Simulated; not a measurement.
## Energy ranking of Al6Fe structures

Method: DFT PBE, scalar-relativistic, plane waves, PAW. Settings: cutoff 420 eV, Γ-centred meshes no coarser than 0.19 Å⁻¹ for metals and 0.3 Å⁻¹ for insulators (2π included), Gaussian smearing.

Temperature and zero-point effects are left out. Larger cells and other orderings weren't all tried, so the list isn't exhaustive. For metals, differences of a few meV/atom aren't resolved. Magnetic atoms first started from parallel or listed moments, and other orders weren't tried. A dash marks a run without spin. The functional can misorder magnetic and non-magnetic phases.

| # | started from | space group | atoms | V (Å³/atom) | ΔE (meV/atom) | gap on mesh (eV) | net m per atom / largest site m (μB) |
| --- | --- | --- | --- | --- | --- | --- | --- |
| 1 | database cell | Cmcm (No. 63) | 14 | 15.1 | 0 | 0.00 | - |
| 2 | sites of a reported CaB6 cell | Pm-3m (No. 221) | 7 | 34.6 | 1363 | 0.00 | 0.57 / 3.94 |

The lowest structure: Space group Cmcm (No. 63), orthorhombic, a = 7.426 Å, b = 6.468 Å, c = 8.785 Å. Al on Wyckoff site e (4 atoms of the primitive cell) is coordinated by 2 Fe at 2.57 Å and 9 Al at 2.63–2.89 Å; around Al on Wyckoff site f (4 atoms of the primitive cell) lie 1 Fe at 2.43 Å and 10 Al at 2.57–2.98 Å; around Al on Wyckoff site g (4 atoms of the primitive cell) lie 2 Fe at 2.52–2.61 Å and 9 Al at 2.70–2.98 Å; Fe is coordinated by 10 Al at 2.43–2.61 Å. Its energy against the elements is -0.19 eV/atom. The zero of energy is the lowest elemental structures computed at the same level; no fitted shifts are applied.

```xyz
14
Lattice="3.7129 -3.2340 0.0000 3.7129 3.2340 0.0000 0.0000 0.0000 8.7848" Properties=species:S:1:pos:R:3 pbc="T T T"
Al    5.0276    0.0000    4.3924
Al    3.7129   -2.2876    0.8688
Al    5.0276    0.0000    0.0000
Al    3.7129    2.2876    7.9160
Al    2.3647   -1.8777    6.5886
Al    2.3981    0.0000    0.0000
Al    3.7129   -2.2876    3.5236
Al    5.0610    1.8777    2.1962
Al    2.3647    1.8777    2.1962
Al    5.0610   -1.8777    6.5886
Al    3.7129    2.2876    5.2612
Al    2.3981    0.0000    4.3924
Fe    3.7129   -0.2543    2.1962
Fe    3.7129    0.2543    6.5886
```

The second: Space group Pm-3m (No. 221), cubic, a = 6.233 Å. Around Al lie 1 Al at 2.47 Å and 4 Al at 2.66 Å; Fe has 24 Al at 4.58 Å.

Time and hardware: 6 of the runs behind this needed 1.9 s to 3.5 min of wall time each (median 26 s), on 1 to 2 threads of Arm Neoverse V1 or Arm Neoverse V2 (where recorded). Launch command of the longest: `dft run input.yaml --threads 1 --pin off --max-ram 2560MiB --backend cpu --events-out ev --progress --plain --runs-dir out`. Some hosts were shared with other jobs. The program was a development build.
